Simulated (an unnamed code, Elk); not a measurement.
## MnRh: computed DOS

```
Mn Rh
1.0
     3.02749    0.00000    0.00000
     0.00000    3.02749    0.00000
     0.00000    0.00000    3.02749
Mn Rh
1 1
Direct
  0.00000 0.00000 0.00000
  0.50000 0.50000 0.50000
```

The cell is the one relaxed in the Materials Project (mp-417), not relaxed further here; entries there can be hypothetical.

Runs of this kind can end on a higher state of the open shell or of the magnetic order, so this needn't be the ground state of the method.

Method: DFT, PBE, all-electron APW+lo, Dirac cores, scalar-relativistic bands (Elk 11.2.3 with local patches).

Numerical set-up: a Γ-centred 10×10×10 k mesh, Fermi–Dirac smearing of 0.0816 eV, R·Kmax = 8 on the mean sphere radius, lmax = 10, spin-polarised from start moments Mn1 up, Rh2 up, ending with a cell moment of 4.10 μB; the unnamed code's LAPW agrees with Elk's plain run of this crystal in finding no gap and within 0.2 μB a magnetic atom in the moment (where the two part, Elk's levels and gaps are left out).

States per eV and cell, averaged over 0.6 eV, from -5.5 to 3.5 eV, with energies (bin centres) from the Fermi level; empty bins are left out. The partial columns, the largest 3 alone, are parts inside the muffin-tin spheres by angular momentum, or the part between the spheres (interstitial), summed over atoms of an element and both spins.

```json
{"E (eV)": "-5.3", "spin-up": "0.82", "spin-down": "0.19", "Mn d": "0.13", "Rh d": "0.27", "interstitial": "0.40"}
{"E (eV)": "-4.8", "spin-up": "1.56", "spin-down": "0.61", "Mn d": "0.41", "Rh d": "0.78", "interstitial": "0.69"}
{"E (eV)": "-4.2", "spin-up": "1.57", "spin-down": "1.00", "Mn d": "0.56", "Rh d": "1.11", "interstitial": "0.68"}
{"E (eV)": "-3.6", "spin-up": "1.96", "spin-down": "1.53", "Mn d": "0.89", "Rh d": "1.64", "interstitial": "0.77"}
{"E (eV)": "-3.0", "spin-up": "2.08", "spin-down": "1.56", "Mn d": "1.07", "Rh d": "1.67", "interstitial": "0.71"}
{"E (eV)": "-2.4", "spin-up": "1.42", "spin-down": "1.54", "Mn d": "0.88", "Rh d": "1.40", "interstitial": "0.53"}
{"E (eV)": "-1.9", "spin-up": "1.21", "spin-down": "1.78", "Mn d": "0.86", "Rh d": "1.54", "interstitial": "0.45"}
{"E (eV)": "-1.3", "spin-up": "3.09", "spin-down": "1.20", "Mn d": "1.95", "Rh d": "1.71", "interstitial": "0.47"}
{"E (eV)": "-0.7", "spin-up": "2.08", "spin-down": "0.52", "Mn d": "1.11", "Rh d": "1.04", "interstitial": "0.31"}
{"E (eV)": "-0.1", "spin-up": "1.53", "spin-down": "0.16", "Mn d": "0.61", "Rh d": "0.86", "interstitial": "0.15"}
{"E (eV)": "0.5", "spin-up": "0.59", "spin-down": "0.58", "Mn d": "0.52", "Rh d": "0.46", "interstitial": "0.13"}
{"E (eV)": "1.0", "spin-up": "0.24", "spin-down": "2.47", "Mn d": "1.57", "Rh d": "0.71", "interstitial": "0.32"}
{"E (eV)": "1.6", "spin-up": "0.29", "spin-down": "2.30", "Mn d": "1.57", "Rh d": "0.58", "interstitial": "0.30"}
{"E (eV)": "2.2", "spin-up": "0.30", "spin-down": "1.84", "Mn d": "1.44", "Rh d": "0.39", "interstitial": "0.20"}
{"E (eV)": "2.8", "spin-up": "0.28", "spin-down": "0.99", "Mn d": "0.81", "Rh d": "0.23", "interstitial": "0.14"}
{"E (eV)": "3.3", "spin-up": "0.26", "spin-down": "0.42", "Mn d": "0.30", "Rh d": "0.13", "interstitial": "0.14"}
```

Where is the centre of the filled Mn d states between -15 eV and the top of the filled states?

-2.24 eV from the Fermi level.

Wall times with 2 atoms in the input: unnamed code, 34 s on one thread of AMD EPYC 9R45 (Zen 5). Time covers all that its run computed. The hosts were shared, so the times are rough. The unnamed code was a development build.
